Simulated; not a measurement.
CuPt under changes of volume

One of the cells (13.644 Å³/atom); the others are scaled copies at fixed shape and fractional positions:

```
Pt Cu
1.0
     1.36230    0.78652    4.24445
    -1.36230    0.78652    4.24445
     0.00000   -1.57305    4.24445
Pt Cu
1 1
Direct
  0.50000 0.50000 0.50000
  0.00000 0.00000 0.00000
```

The cell comes from a database or a generator and needn't be the stable form of this composition.

```yaml
Program: an electronic-structure code
Functional: LDA
Potentials_or_basis: built-in PAW
Cutoff: "420 eV (not typed: the program's choice for these potentials)"
k_mesh: 11 × 11 × 11
Occupations: fermi-dirac, width 0.05 eV
Spin: no spin polarisation
```

| volume (Å³/atom) | energy over the lowest point (meV/atom) | pressure (GPa) |
| --- | --- | --- |
| 12.825 | 3.62 | 4.9 |
| 13.098 | 0.00 | -0.5 |
| 13.371 | 5.12 | -5.4 |
| 13.644 | ? | ? |
| 13.916 | 37.45 | -13.3 |
| 14.189 | 62.88 | -16.5 |
| 14.462 | 93.49 | -19.4 |

Q: What does the run at 13.644 Å³/atom give?

A: Energy over the lowest point 17.92 meV/atom; pressure -9.6 GPa.

Worked out: A Birch-Murnaghan fit of order 3 (a polynomial in V^(-2/3)) to the other rows has its minimum at 13.07 Å³/atom with B0 = V·E''(V) = 250 GPa and B' = 5.3 at fixed shape and positions, which overstates the stiffness. It gives 17.96 meV/atom at 13.644 Å³/atom, against the run's 17.92, and -dE/dV = -9.6 GPa, against -9.6.

Energies are extrapolated to zero smearing.

Caveats: the PAW data sets come from PBE, with cores solved anew for the run's functional, which leaves a small shift of forces and pressure.

Time and hardware: 7 timed runs behind this (LDA single point; inputs of 2 atoms) took 4.5 to 8.3 s of wall time each (median 6.3 s), on one thread of Intel Xeon at 2.3 GHz. Launch command: `dft run input.yaml --threads 1 --pin off --max-ram 3584MiB --backend cpu --events-out ev --progress --plain --runs-dir out`. The hosts were shared with other jobs. The program was a development build.
